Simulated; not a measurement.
LaBiS2O:

```
CELL_PARAMETERS angstrom
4.05550 0.00000 0.00000
0.00000 4.05550 0.00000
0.00000 0.00000 14.17327
ATOMIC_POSITIONS crystal
Bi 0.50000 0.00000 0.13223
Bi 0.00000 0.50000 0.86777
La 0.00000 0.50000 0.41226
La 0.50000 0.00000 0.58774
S 0.50000 0.00000 0.30980
S 0.00000 0.50000 0.69020
S 0.00000 0.50000 0.10998
S 0.50000 0.00000 0.89002
O 0.50000 0.50000 0.50000
O 0.00000 0.00000 0.50000
```

The cell is a database's computed one.

- Program: an electronic-structure code
- Task: relaxation of cell and atoms
- Functional: LDA
- Potentials or basis: built-in PAW
- Cutoff: 420 eV (not typed: the program's choice for these potentials)
- k mesh: 7 × 7 × 2
- Occupations: fermi-dirac, width 0.05 eV
- Spin: no spin polarisation

At the start: volume 23.31 Å³/atom.

Problem. How do energy, volume and symmetry change on relaxing?

Solution. It ends after 7 steps and the volume is 21.73 Å³/atom (-6.8 %); space group P4/nmm (No. 129, to 0.05 Å).

The path:
```tsv
step	energy change (eV)	largest force (eV/Å)	volume (Å³)
1	0.0000	0.3511	233.11
2	-0.2445	0.0275	219.56
3	-0.2515	0.0227	217.32
4	-0.2515	0.0036	217.49
5	-0.2405	0.0031	217.49
6	-0.2408	0.0023	217.25
7	-0.2406	0.0023	217.25
```

Final structure:
```
Bi La S O
1.0
     3.97363    0.00000    0.00000
     0.00000    3.97363    0.00000
     0.00000    0.00000   13.75907
Bi La S O
2 2 4 2
Direct
  0.50000 0.00000 0.12948
  0.00000 0.50000 0.87052
  0.00000 0.50000 0.40992
  0.50000 0.00000 0.59008
  0.50000 0.00000 0.31014
  0.00000 0.50000 0.68986
  0.00000 0.50000 0.10693
  0.50000 0.00000 0.89307
  0.50000 0.50000 0.50000
  0.00000 0.00000 0.50000
```

Caveat: the plane-wave basis is chosen anew once the cell has moved, so the energies of steps on either side of that aren't comparable; the PAW data sets come from PBE, with cores solved anew for the run's functional, which leaves a small shift of forces and pressure.

Timing: the LDA cell relaxation behind this (10 atoms in its input) took 48 s on 4 threads of Arm Neoverse V2, with a peak memory of 0.76 GiB. Command: `dft run input.yaml --threads 4 --pin off --max-ram 11264MiB --backend cpu --events-out ev --progress --plain --runs-dir out`. The host was shared with other jobs. The program was a development build.
